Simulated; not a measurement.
Crystal: MnSe.

```
Se Mn
1.0
     0.00000    2.73429    2.73429
     2.73429    0.00000    2.73429
     2.73429    2.73429    0.00000
Se Mn
1 1
Direct
  0.50000 0.50000 0.50000
  0.00000 0.00000 0.00000
```

The cell is a database's computed one.

Base run:

- Program: an electronic-structure code
- Functional: PBEsol
- Potentials or basis: all-electron LAPW, scalar-relativistic
- Cutoff: 232 eV (chosen from the basis error)
- Basis error allowed: 0.001 eV/atom
- k mesh: 8 × 8 × 8
- Occupations: fermi-dirac, width 0.05 eV
- Spin: collinear spin, ferromagnetic start
- Starting moments: [0.0, 4.0] μB
- Hubbard terms: Mn d U = 8 eV

Its results: band gap on the k mesh 0.23 eV, indirect (least direct gap 1.87 eV); pressure 3.3 GPa; net moment 5.00 μB per cell; site moments Se +0.02; Mn +4.81 μB.

Task: The run is repeated on the same cell with these changes: hubbard terms from Mn d U = 8 eV to Mn d U = 6 eV. What comes out?

Result: Band gap on the k mesh 0.20 eV, indirect (least direct gap 1.89 eV); pressure 1.9 GPa; net moment 5.00 μB per cell; site moments Se +0.05; Mn +4.77 μB.

Caveats: the magnetic state may not be the lowest; U is the effective U less J, on atomic orbitals that reach past the spheres; a cell with one magnetic atom can't hold antiferromagnetic order, which such compounds often take.

A k mesh can miss the band edges.

Of two timed runs behind this (inputs of 2 atoms), the shorter took 10 s of wall time and the longer 11 s, on 2 threads of Arm Neoverse V2. Launch command: `dft run input.yaml --threads 2 --pin off --max-ram 6144MiB --backend cpu --events-out ev --progress --plain --runs-dir out`. The hosts were shared, so the times are rough. The program was a development build.
